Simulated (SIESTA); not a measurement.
**NiPt: equation of state with PBEsol**

Crystal: NiPt.

```
CELL_PARAMETERS angstrom
1.35360 0.78150 4.22965
-1.35360 0.78150 4.22965
0.00000 -1.56300 4.22965
ATOMIC_POSITIONS crystal
Pt 0.50000 0.50000 0.50000
Ni 0.00000 0.00000 0.00000
```

The cell comes from a database or a generator and needn't be the stable form of this composition.

```yaml
Program: SIESTA 5.4.2
Task: equation of state
Functional: PBEsol
Potentials_or_basis: PseudoDojo 0.4 standard (PBEsol files)
Basis: DZP (energy shift 0.003 Ry; two zetas on semicore shells)
Grid_cutoff: 800 Ry
Energy_shift: 0.003 Ry
k_mesh: 8 × 8 × 8
Occupations: fermi-dirac, width 0.05 eV
Spin: collinear spin, ferromagnetic start
Starting_moments: "[0.0, 1.0] μB"
```

| Property | Result |
| --- | --- |
| Equilibrium volume | 13.11 Å³/atom |
| Bulk modulus at fixed shape and positions | 265 GPa |
| Pressure derivative of the bulk modulus | 6.5 (rough: it moves with the points fitted) |

Energy against volume, from the lowest point:
```
volume (Å³/atom)  energy (meV/atom)
          12.617              16.72
          12.886               3.22
          13.154               0.00
          13.423               6.29
          13.691              19.49
          13.960              38.98
          14.228              64.86
```

All runs of the series together: 26 min on 1 thread of Arm Neoverse V2 (shared host).

Caveat: short orbitals over semicore shells can move pressures by several GPa; the cell was scaled at fixed shape and fractional positions, which overstates the stiffness of a crystal with free parameters, most of all of layers and chains; the basis of atomic orbitals isn't converged, which shifts pressures, moduli and gaps. The run has no spin-orbit coupling, so splittings on Pt are missing.
